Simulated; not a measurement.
# Turning moments in VIr

We look at VIr: the coordinates of a database entry, unrelaxed (space group Cmmm), with 4 atoms per cell. Forces or pressure are large there, so the entry is far from the computed equilibrium and may be faulty or of a sample under other conditions. Source: COD entry 2310206; the sample's temperature and pressure aren't taken into account, and it need not be the stable phase.

```
CELL_PARAMETERS angstrom
2.89550 -3.37800 0.00000
2.89550 3.37800 0.00000
0.00000 0.00000 2.79600
ATOMIC_POSITIONS crystal
Ir 0.78000 0.22000 0.50000
Ir 0.22000 0.78000 0.50000
V 0.28000 0.28000 0.00000
V 0.72000 0.72000 0.00000
```

Numbers behind element symbols give the atom's place in this list.

Theory: DFT, PBE, PAW, plane waves, scalar-relativistic.

```
Plane-wave cutoff : 420 eV
k-point mesh      : 4×4×7 (Γ-centred)
Occupations       : Fermi–Dirac smearing, 0.1 eV
```

Site moments are integrals over atomic spheres and don't add up to the total.

A small moment in a metal is sensitive to the mesh and the smearing.

The mesh is too coarse to rank close states of a metal with certainty: differences of some tens of meV/atom may change, at times in sign.

Spins are non-collinear (multicollinear form of the functional); moments are vectors (x, y, z) in μB. Without spin–orbit coupling a common rotation of all moments costs nothing, so only their relative directions matter.

With 12 runs in all, an end need not be the lowest state of the cell.

Command:
```sh
dft run input.yaml --threads 4 --pin off --max-ram 9216MiB --backend cpu --events-out ev --progress --plain --runs-dir out
```

Machine: 4 threads of Arm Neoverse V1, on a shared host.

A converged run took 22 to 90 s.

```tsv
starting vectors	settings	outcome	final moments	F − F(lowest) (meV/atom)
Ir1 (0.00, 0.00, 1.00), Ir2 (0.00, 0.00, 1.00), V3 (0.00, 0.00, 2.00), V4 (0.00, 0.00, 2.00)	parallel moments along z	converged in 19 iterations	V3 (0.00, 0.00, 0.19), V4 (0.00, 0.00, 0.19) μB (all parallel), no gap	0.0
Ir1 (0.00, 0.00, 1.00), Ir2 (0.00, 0.00, 1.00), V3 (0.00, 0.00, -2.00), V4 (0.00, 0.00, -2.00)	opposed moments ++-- along z	converged in 21 iterations	V3 (0.00, 0.00, -0.19), V4 (0.00, 0.00, -0.19) μB (all parallel), no gap	0.0
Ir1 (1.00, 0.00, 0.00), Ir2 (-0.93, -0.37, 0.00), V3 (1.86, 0.74, 0.00), V4 (-2.00, 0.00, 0.00)	flat spiral with wave vector (0 1 0) of the cell	converged in 25 iterations	V3 (-0.04, 0.19, 0.00), V4 (-0.04, 0.19, 0.00) μB (all parallel), no gap	0.0
Ir1 (1.00, 0.00, 0.00), Ir2 (-0.93, -0.37, 0.00), V3 (-1.86, -0.74, 0.00), V4 (2.00, 0.00, 0.00)	flat spiral with wave vector (0 1 -1) of the cell	converged in 24 iterations	V3 (0.04, -0.19, 0.00), V4 (0.04, -0.19, 0.00) μB (all parallel), no gap	0.0
Ir1 (0.58, 0.58, 0.58), Ir2 (0.58, -0.58, -0.58), V3 (-1.16, 1.16, -1.16), V4 (-1.16, -1.16, 1.16)	four moments along the body diagonals	converged in 22 iterations	V3 (-0.19, 0.00, 0.00), V4 (-0.19, 0.00, 0.00) μB (all parallel), no gap	0.0
Ir1 (0.25, -0.43, -0.87), Ir2 (0.09, -0.47, 0.88), V3 (-1.35, 0.43, 1.41), V4 (-0.64, 1.01, -1.60)	moments in random directions	converged in 24 iterations	V3 (-0.15, 0.11, -0.01), V4 (-0.15, 0.11, -0.01) μB (all parallel), no gap	0.0
Ir1 (0.57, 0.00, 0.82), Ir2 (0.57, 0.00, 0.82), V3 (1.15, 0.00, -1.64), V4 (1.15, 0.00, -1.64)	moments ++-- canted by 35 degrees	converged in 20 iterations	V3 (0.11, 0.00, -0.16), V4 (0.11, 0.00, -0.16) μB (all parallel), no gap	0.0
Ir1 (0.42, 0.70, -0.58), Ir2 (-0.06, -0.99, 0.12), V3 (-0.02, 2.00, -0.09), V4 (-0.60, 0.28, -1.89)	moments in random directions	converged in 25 iterations	V3 (-0.04, 0.14, -0.12), V4 (-0.04, 0.14, -0.12) μB (all parallel), no gap	0.0
Ir1 (0.00, 0.00, 1.00), Ir2 (0.00, 0.00, -1.00), V3 (0.00, 0.00, -2.00), V4 (0.00, 0.00, 2.00)	opposed moments +--+ along z	converged in 19 iterations	no moments	0.5
Ir1 (0.00, 0.00, 1.00), Ir2 (0.00, 0.00, -1.00), V3 (0.00, 0.00, 2.00), V4 (0.00, 0.00, -2.00)	opposed moments +-+- along z	converged in 19 iterations	no moments	0.5
Ir1 (0.77, 0.00, 0.64), Ir2 (-0.77, 0.00, 0.64), V3 (1.53, 0.00, 1.29), V4 (-1.53, 0.00, 1.29)	parallel moments fanned out by 50 degrees	converged in 21 iterations	V3 (0.00, 0.00, 0.19), V4 (0.00, 0.00, 0.19) μB (all parallel), no gap	0.0
Ir1 (-0.37, 0.92, 0.10), Ir2 (-0.04, 0.63, 0.78), V3 (-0.86, 1.66, 0.73), V4 (-0.38, -1.44, 1.33)	moments in random directions, preconditioner LDOS	converged in 23 iterations	V3 (-0.10, 0.02, 0.16), V4 (-0.10, 0.02, 0.16) μB (all parallel), no gap	0.0
```

The ends span 0.5 meV/atom.
